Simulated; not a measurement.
Input of a run:

The input input.yaml:

```yaml
crystal:
  lattice:
    - [3.6801875022, 0.0, 0.0]
    - [-1.8400937511, 3.1871358676, 0.0]
    - [0.0, 0.0, 6.02366704]
  atoms:
    - { symbol: As, position: [0.3333333333, 0.6666666667, 0.25] }
    - { symbol: As, position: [0.6666666667, 0.3333333333, 0.75] }
    - { symbol: Ti, position: [0.0, 0.0, 0.0] }
    - { symbol: Ti, position: [0.0, 0.0, 0.5] }
hamiltonian:
  xc: pbesol
  pseudopotentials: { kind: paw }
kpoints:
  mp_grid: { grid: [8, 8, 5] }
scf:
  occupations: { method: fermi_dirac, width: 0.05 }
output:
  forces: true
  stress: true
  eigenvalues: true
  write_density: true
  write_potential: true
  elf: true
  volumetric_format: npy
relax:
  f_tol: 0.01
  max_steps: 40
  cell: { stress_tol: 0.05 }
```

Potentials or basis: built-in PAW.

Command:

```bash
$ dft run input.yaml --threads 2 --pin off --max-ram 5632MiB --backend cpu --events-out ev --progress --plain --runs-dir out
```

What does it give for the relaxed cell?

a = 3.592 Å, b = 3.592 Å, c = 6.111 Å, α = 90.00°, β = 90.00°, γ = 120.00°.

What does it give for the space group after relaxing (to 0.05 Å)?

P6_3/mmc (No. 194).

What does it give for the band gap on the k mesh?

None (metal or under the smearing width).

Final structure:
```cif
data_structure
_symmetry_space_group_name_H-M 'P 1'
_symmetry_Int_Tables_number 1
_cell_length_a 3.5921
_cell_length_b 3.5921
_cell_length_c 6.1112
_cell_angle_alpha 90.000
_cell_angle_beta 90.000
_cell_angle_gamma 120.000
_cell_volume 68.29
loop_
_atom_site_label
_atom_site_type_symbol
_atom_site_fract_x
_atom_site_fract_y
_atom_site_fract_z
_atom_site_occupancy
As1 As 0.33333 0.66667 0.25000 1
As2 As 0.66667 0.33333 0.75000 1
Ti1 Ti 0.00000 0.00000 0.00000 1
Ti2 Ti 0.00000 0.00000 0.50000 1
```

The PBEsol cell relaxation behind this (4 atoms in its input) took 10 s of wall time on 2 threads of AMD EPYC 7R43 (Zen 3), with a peak memory of 0.47 GiB. The host was shared, and the program was a development build.
